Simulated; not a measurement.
System: PbSO₃ (parent space group No. 11, strained and rattled), 10 atoms in the cell.

Method: PBE, all-electron LAPW, scalar-relativistic with a first-order correction to Dirac's equation for the inner shells, point nucleus.

k-mesh 3×2×2 Γ-centred; Fermi–Dirac smearing of 0.15 eV; no spin polarisation; no spin–orbit coupling.

```xyz
10
Lattice="4.3382 0.0570 -0.0451 0.0674 5.2164 0.0164 -1.7865 -0.0037 6.0893" Properties=species:S:1:pos:R:3 pbc="T T T"
Pb   -0.1158    0.4980    2.1341
Pb    2.2383    3.1784    4.7508
S     2.0483    3.1564    1.3829
S     0.1120    0.4132    5.3695
O     0.5474    3.1619    1.2405
O     1.5559    0.5226    5.5427
O     2.1876    2.0082    2.3404
O    -0.1360    4.5613    4.5114
O    -0.1727    1.7291    4.4748
O     2.3142    4.2936    2.3252
```

(1) What pressure does the calculation give?

(2) Which atom feels the largest force? Give all forces.

Answers

(1) The pressure is 17.58 GPa, so at these settings the cell is compressed and would expand.

(2) S4, 7.861 eV/Å.

| atom | Fx (eV/Å) | Fy (eV/Å) | Fz (eV/Å) |
| --- | --- | --- | --- |
| Pb1 | 0.259 | 0.357 | -0.392 |
| Pb2 | -0.359 | -0.784 | 0.087 |
| S3 | -0.046 | -0.432 | -0.817 |
| S4 | -2.624 | 6.214 | 4.038 |
| O5 | -1.720 | 0.388 | -1.113 |
| O6 | 3.537 | -0.226 | 0.370 |
| O7 | 0.986 | -2.404 | 0.858 |
| O8 | -0.775 | -4.598 | -4.177 |
| O9 | 0.221 | -0.799 | 0.153 |
| O10 | 0.521 | 2.285 | 0.993 |

The k-mesh is coarse, so these values belong to this mesh and can lie far from the converged ones. Spin–orbit coupling is left out, which matters for 6p elements such as Tl, Pb and Bi.
